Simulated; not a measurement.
# Bi (Im-3m): notebook, part 2 of 2

Earlier steps stand in the parts before.

### Step 4. Ladder of functionals, PBE+D3(BJ), collinear spin, ferromagnetic start

File input.yaml:

```yaml
crystal:
  lattice:
    - [-1.9814305318, 1.9814305318, 1.9814305318]
    - [1.9814305318, -1.9814305318, 1.9814305318]
    - [1.9814305318, 1.9814305318, -1.9814305318]
  atoms:
    - { symbol: Bi, position: [0.0, 0.0, 0.0], spin: 0.5 }
hamiltonian:
  xc: pbe
  pseudopotentials: { kind: paw }
  dispersion: d3bj
magnetization:
  spin_polarized: true
kpoints:
  mp_grid: { grid: [9, 9, 9] }
scf:
  occupations: { method: tetrahedron }
output:
  forces: true
  stress: true
  xc_energy_on_converged_density: [lda, pbe, rpbe, revpbe, blyp, r2scan]
  write_density: true
  write_potential: true
  elf: true
  volumetric_format: npy
```

Potentials or basis: built-in PAW.

Started as:

```sh
$ dft run input.yaml --threads 1 --pin off --max-ram 2560MiB --backend cpu --events-out ev --progress --plain --runs-dir out
```

Output:

```text
Warning: output.forces, output.stress, relax.cell or npt_langevin: where a Kohn–Sham band that disperses or a degenerate level is filled in part under the method tetrahedron, the forces or the stress that this run publishes need not agree with its energy (scf.occupations.method in the input reference, under Limitations); prefer a smearing scheme for the forces or the stress
Warning: RAYON_NUM_THREADS=1 ignored (pool sized by the plan → 1); use --threads N
Engine: dft, aarch64-unknown-linux-gnu
Pseudopotentials: kind: paw
Pseudopotential: Bi, paw, valence charge 15, recommended cutoff 420 eV (normal), Bi.paw
Functional definition: PBE
  parameter kappa = 0.804
  parameter beta = 0.06672455060314922
  exchange = pbe_x(kappa = kappa, mu = beta*pi^2/3)
  correlation = pbe_c(beta = beta)
Crystal: 1 atoms, lattice volume = 31.117 Å³
Basis set: ecut = 420 eV, 603 PW (Γ), exchange–correlation on 48×48×48 points (8 copies of the dense FFT grid, shifted against one another)
Bands: 12, of which v1, the nominal top of the filled ones, is band 8 counted from 1 (7 counted from 0)
Symmetry: 48 space group operations
Space group: Im-3m (ITA 229), of the structure as read, at distance tolerance 3.1e-5 Å
Magnetic group: BNS 229.140 (UNI 1642), of the structure as read, at distance tolerance 3.1e-5 Å
k-points: 35 of 729
Non-local potential: Bi, projectors of the file, l = 0: 2, l = 1: 2, l = 2: 2, l = 3: 2
PAW form: soft (Blöchl's): semilocal exchange-correlation on the pseudo side does not see the compensation charge
PAW one-centre angular grid: Bi, 590 points (default); XC on 64 Gauss nodes
Initial density: superposition of atomic densities (chi_scale 0.1, normalization cell)
Starting moments: Σ|m| = 0.5 μB on 1 of 1 site
Initial wavefunctions: pseudopotential atomic-orbital guess
Functional: x = pbe(κ = 0.804, μ = 0.2195149727645171), c = pbe(β = 0.06672455060314922)
Listed functional: x = slater, c = lda
Listed functional: x = pbe(κ = 0.804, μ = 0.2195149727645171), c = pbe(β = 0.06672455060314922)
Listed functional: x = rpbe, c = pbe(β = 0.06672455060314922)
Listed functional: x = revpbe(κ = 1.245, μ = 0.2195149727645171), c = pbe(β = 0.06672455060314922)
Listed functional: x = b88, c = lyp
Listed functional: x = r2scan, c = r2scan; τ floored in thin density (d = 2e-4 eV/Å³)
iter 1 solved again at ethr=1.51e-4 eV; its pass at ethr=3.10e-3 eV (dr2=2.27e-2 eV) is discarded
SCF iter   1: F=—  HF=-12396.904116 eV  |F-HF|=—  |Δ(HF+E_count)|=         —  Δρ=2.05e-2 (↑2.05e-2 ↓1.66e-2)  dr2=2.36e-2  dr2_m=9.51e-2  M=0.051 μB ∫|m|=0.051 μB  β_m=0.30  ethr=1.51e-4  ⟨swp⟩=1.8  Hψ=6328  notcnv=0
preconditioner: auto → Kerker (q_TF=auto, 2.416 Å⁻¹)  [metal: no gap  n_scr=12 (ndim 8)  ℏωp=25.8 eV  f_vac=0.000]
spin=Collinear: Kerker preconditioning applied to the charge; magnetization (m = ρ↑ − ρ↓) channel mixes plain (no charge-response kernel on spin).
SCF iter   2: F=—  HF=-12396.915265 eV  |F-HF|=—  |Δ(HF+E_count)|=   1.11e-2  Δρ=1.46e-2 (↑1.46e-2 ↓1.18e-2)  dr2=1.49e-2  dr2_m=4.77e-2  M=0.039 μB ∫|m|=0.039 μB  β_m=0.30  ethr=1.51e-4  ⟨swp⟩=1.5  Hψ=922  notcnv=0
SCF iter   3: F=—  HF=-12396.919451 eV  |F-HF|=—  |Δ(HF+E_count)|=   4.19e-3  Δρ=9.51e-3 (↑8.85e-3 ↓9.51e-3)  dr2=3.36e-4  dr2_m=2.39e-2  M=0.030 μB ∫|m|=0.030 μB  β_m=0.30  ethr=9.94e-5  ⟨swp⟩=2.6  Hψ=1609  notcnv=0
SCF iter   4: F=—  HF=-12396.922791 eV  |F-HF|=—  |Δ(HF+E_count)|=   3.34e-3  Δρ=6.69e-3 (↑6.31e-3 ↓6.69e-3)  dr2=1.35e-4  dr2_m=1.20e-2  M=0.023 μB ∫|m|=0.023 μB  β_m=0.30  ethr=2.24e-6  ⟨swp⟩=2.8  Hψ=1530  notcnv=0
[... 17 lines left out ...]
Absolute magnetization: 0.0000 μB (∫|ρ↑−ρ↓|, with the PAW one-centre terms)
Spin contamination: 0.0000 ħ² per cell (⟨S²⟩ above its minimum at these occupations)
Per-site moments (μB) at R_I (Å): [(1.5025331395602545e-7, 1.415674570507651)]
Free energy (F): -12396.925600 eV
Harris-Foulkes:  -12396.925600 eV  (|F-HF|=1.82e-11)
Internal energy: -12396.925603 eV  (E = F + TS)
E sigma→0 (E₀):  -12396.925600 eV
Entropy (-TS):   0.000002 eV (0.002 meV/atom)
Fermi energy:    11.771595 eV
--- Per-component energies (eV) ---
  E_band       = -82.051532
  E_kinetic    = 302.078827
  E_local      = -1398.885190  (includes V_loc(G=0)·N_el)
  E_nonlocal   = 559.892168
  E_hartree    = 442.604877
  E_xc         = -151.451873
  E_vxc        = -144.446554  (∫ρ·V_xc dr)
  E_paw        = -10662.991321  (= ΣΔE_a)
  E_vpaw       = -285.900170  (= ΣTr[D̂ρ^β])
  E_aug_tail   = -0.000435  (compensation charges beyond the density's cutoff)
  E_ewald      = -1487.665842
  E_disp       = -0.506813  (pairwise vdW)
  E_smearing   = 0.000002  (= −TS)
  E_closure    = 0.000000  (closes the sum)
  Σ components = -12396.925600   (vs F -12396.925600, Δ=0.00e0)
--- Forces (eV/Å), atoms counted from 1 ---
  atom   1  Bi    -0.00000000     0.00000000    -0.00000000
  max |Σ_I F_I| component: 2.14e-31 eV/Å
--- Stress (GPa, compression-positive) ---
       -1.574748       0.000000      -0.000000
       -0.000000      -1.574748       0.000000
       -0.000000       0.000000      -1.574748
  P = ⅓ Tr σ = -1.5747 GPa (-15.747 kbar)
--- E_xc of listed functionals on the converged density (eV per cell; not total energies) ---
  on the closing iteration's output density plus the core of the run's pseudopotentials (for a meta-GGA, its output tau too, plus the cores' where a run under it adds that), as the run's own E_xc is; on PAW an entry holds the one-centre parts besides; self-consistent for pbe alone
  E_xc = -10494.923714  lda
  E_xc = -10805.602921  pbe
  E_xc = -10821.141018  rpbe
  E_xc = -10816.673346  revpbe
  E_xc = -10834.154456  blyp
  E_xc = -10819.982340  r2scan
--- Band table (eV; the first three rows and the last of 70) ---
  k-point 0 ↑: bands = ["-11.2884", "-11.2884", "-11.2884", "-11.1594", "-11.1594", "-1.7575", "16.8757", "16.8757", "16.8757", "20.9029", "22.2119", "22.2119"]
  k-point 1 ↑: bands = ["-11.2930", "-11.2805", "-11.2641", "-11.1647", "-11.1603", "-1.5327", "14.8665", "16.2333", "16.6736", "20.5541", "21.3041", "21.9596"]
  k-point 2 ↑: bands = ["-11.3047", "-11.2647", "-11.2021", "-11.1748", "-11.1626", "-0.8748", "11.7457", "15.0177", "16.1539", "19.1101", "20.3298", "22.1226"]
  k-point 34 ↓: bands = ["-11.2944", "-11.2900", "-11.1035", "-11.1035", "-11.1018", "3.2087", "9.7767", "10.0864", "10.0864", "15.3705", "15.9847", "26.7635"]
```

rho_z.tsv:

```text
# z_ang	rho[e/angstrom^3]	rho_spin[e/angstrom^3]
# format = dft-planar-average/11
# lattice	-1.981430532	1.981430532	1.981430532
# lattice	1.981430532	-1.981430532	1.981430532
# lattice	1.981430532	1.981430532	-1.981430532
# sites	1
# site	83	0.000000000	0.000000000	0.000000000
0.000000	1.061922e0	2.619673e-8
0.142997	1.030851e0	2.190602e-8
0.285995	9.437161e-1	9.590154e-9
0.428992	8.141599e-1	-8.690836e-9
0.571990	6.597523e-1	-2.877669e-8
0.714987	5.015900e-1	-4.525436e-8
[... 16 lines left out ...]
3.145943	9.437161e-1	9.590154e-9
3.288941	1.030851e0	2.190602e-8
```

v_z.tsv:

```text
# z_ang	v_es[eV]	v_tot_up[eV]	v_tot_dn[eV]
# format = dft-planar-average/11
# xc	pbe
# density_cutoff_ev	1680
# datasets	Bi=:simpson_from_first_knot:soft
# lattice	-1.981430532	1.981430532	1.981430532
# lattice	1.981430532	-1.981430532	1.981430532
# lattice	1.981430532	1.981430532	-1.981430532
# sites	1
# site	83	0.000000000	0.000000000	0.000000000
0.000000	-5.950075e0	-1.820758e1	-1.820758e1
0.142997	-5.535070e0	-1.771921e1	-1.771921e1
0.285995	-4.292856e0	-1.627046e1	-1.627046e1
0.428992	-2.273511e0	-1.392972e1	-1.392972e1
0.571990	3.592430e-1	-1.086808e1	-1.086808e1
0.714987	3.291364e0	-7.406605e0	-7.406607e0
[... 16 lines left out ...]
3.145943	-4.292856e0	-1.627046e1	-1.627046e1
3.288941	-5.535070e0	-1.771921e1	-1.771921e1
```

Wall time 3 s (1 thread of Arm Neoverse V2, shared host); peak memory 0.3 GiB.

Results:

| Property | Result |
| --- | --- |
| Free energy | -12396.9256 eV |
| Pressure | -1.6 GPa |
| Band gap on the k mesh | none (metal or under the smearing width) |
| Net moment | 0.00 μB per cell |
| Absolute moment | 0.00 μB per cell |

Caveat: spin-orbit coupling is left out, which moves the levels of the heavy elements; pairwise dispersion overbinds metals, which lowers pressure and volume; with tetrahedron occupations forces and stress needn't match the slope of the energy; the starting moments weren't kept.

### Step 5. The reference run

An earlier run on the cell as given: functional PBE; potentials or basis built-in PAW; cutoff 420 eV (not typed: the program's choice for these potentials); k mesh 9 × 9 × 9; occupations fermi-dirac, width 0.05 eV; no spin polarisation.

* Pressure: 0.9 GPa
* Band gap on the k mesh: none (metal or under the smearing width)

### Step 6. The runs side by side

```csv
task,level,potentials or basis,spin,cutoff (eV),smearing,points for each segment of the path,broadening,other keys,gap on the mesh (eV),pressure (GPa),moment (μB)
band structure,LDA,PseudoDojo standard (LDA files),off,952,tetrahedron,14,-,-,none,-3.3,-
optical spectrum,LDA,JTH PAW LDA,"collinear, ferromagnetic start",1800,fermi-dirac 0.05 eV,-,0.1 eV,-,none,-,0.00
ladder of functionals,PBE+D3(BJ),built-in PAW,"collinear, ferromagnetic start",420,tetrahedron,-,-,hamiltonian.xc = pbe,none,-1.6,0.00
single point,PBE,built-in PAW,off,420,fermi-dirac 0.05 eV,-,-,-,none,0.9,-
```

Alike in all rows: cell as given; k mesh 9 × 9 × 9.

Caveats: spin-orbit coupling is left out, which moves the levels of the heavy elements; with tetrahedron occupations forces and stress needn't match the slope of the energy (some runs); the starting moments weren't kept (some runs); spectra need much finer meshes, so this one isn't converged (some runs); independent-particle spectra lack excitons (some runs); the intraband (Drude) part of a metal's response may be missing (some runs); pairwise dispersion overbinds metals, which lowers pressure and volume (some runs).

Absolute energies hang on the potentials; compare differences alone.
